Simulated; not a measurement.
All numbers below come from DFT PBE, scalar-relativistic, plane waves, PAW, and for the lanthanide a 4f-in-core norm-conserving potential. Settings: cutoff 690 eV, Γ-centred meshes spaced at most about 0.3 Å⁻¹, and about 0.25 Å⁻¹ or finer for metals (2π included), Gaussian smearing. No spin polarisation.

These are static total energies at zero pressure.

Two relaxed structures of Ho₂C:

1.

```
Ho C
1.0
     5.98224    0.00000    0.00000
     0.00000    5.98224    0.00000
     0.00000    0.00000    3.56208
Ho C
4 2
Cartesian
  4.7737 1.2086 1.7810
  4.1997 4.1997 0.0000
  1.2086 4.7737 1.7810
  1.7826 1.7826 0.0000
  2.9911 2.9911 1.7810
  0.0000 0.0000 0.0000
```

2.

```
Ho C
1.0
     1.77972    1.02752    6.09857
    -1.77972    1.02752    6.09857
     0.00000   -2.05505    6.09857
Ho C
2 1
Direct
  0.73971 0.73971 0.73971
  0.26029 0.26029 0.26029
  0.00000 0.00000 0.00000
```

Task: Which would you expect to be lower, and how large is the difference?

Result: Cell 2 is lower, by 102 meV/atom. Cell 1 has the anti-rutile type, space group P4_2/mnm (No. 136), 21.2 Å³/atom and no gap on its mesh; cell 2 has the anti-cadmium chloride type, space group R-3m (No. 166), 22.3 Å³/atom and no gap. The lower one is the more open, so pressure narrows the difference. In cell 1, around Ho lie 3 C at 2.47–2.52 Å and 11 Ho at 3.42–3.56 Å; around C lie 6 Ho at 2.47–2.52 Å. In cell 2, Ho has 3 C at 2.45 Å, 9 Ho at 3.37–3.56 Å and 3 Ho at 4.00 Å; around C lie 6 Ho at 2.45 Å. Origin: cell 1, invented; cell 2, reached from a Materials Project cell.

Cells relaxed within their symmetry can be saddle points.

The lanthanide is trivalent by construction, without f bands, f moments or other valences.
